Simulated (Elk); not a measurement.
Deep levels in Ce

```
Ce
1.0
    -1.94330    1.94330    1.94330
     1.94330   -1.94330    1.94330
     1.94330    1.94330   -1.94330
Ce
1
Direct
  0.00000 0.00000 0.00000
```

The cell is the one relaxed in the Materials Project (mp-10024), not relaxed further here; entries there can be hypothetical.

Where the f shell is localised, expect the real compound to differ from this run without U.

Runs of this kind can end on a higher state of the open shell or of the magnetic order, so this needn't be the ground state of the method.

Theory: DFT, PBE, all-electron APW+lo, Dirac cores, scalar-relativistic bands in Elk 11.2.3 with local patches.

Settings: a Γ-centred 10×10×10 k mesh, Fermi–Dirac smearing of 0.0544 eV, R·Kmax = 8 on the mean sphere radius, lmax = 10, spin-polarised from start moments Ce up, ending with a cell moment of 1.01 μB; no run of a second program bears this one out, and levels, gaps and moments can depend on Elk's basis and start.

Levels are Kohn–Sham eigenvalues in eV below the Fermi level. Cores are solved by the Dirac equation on point nuclei, without Breit or QED terms; the bands are scalar-relativistic. These are initial-state values: measured binding energies are usually larger (except deep s levels of the heaviest atoms), while splittings and shifts carry over better.

Ce (sphere radius 2.80 bohr, 55.90 e inside): 1s 40230.4, 2s 6433.8, 2p1/2 6073.7, 2p3/2 5627.1, 3s 1380.87, 3p1/2 1228.49, 3p3/2 1140.72, 3d3/2 874.45, 3d5/2 855.61, 4s 274.66, 4p1/2 218.06, 4p3/2 199.19, 4d3/2 106.29, 4d5/2 102.98

What are the spin–orbit splittings of the core shells of Ce?

2p 446.6 eV, 3p 87.8 eV, 3d 18.8 eV, 4p 18.9 eV, 4d 3.3 eV.

The Elk run behind this took 2 min on one thread (processor not recorded).
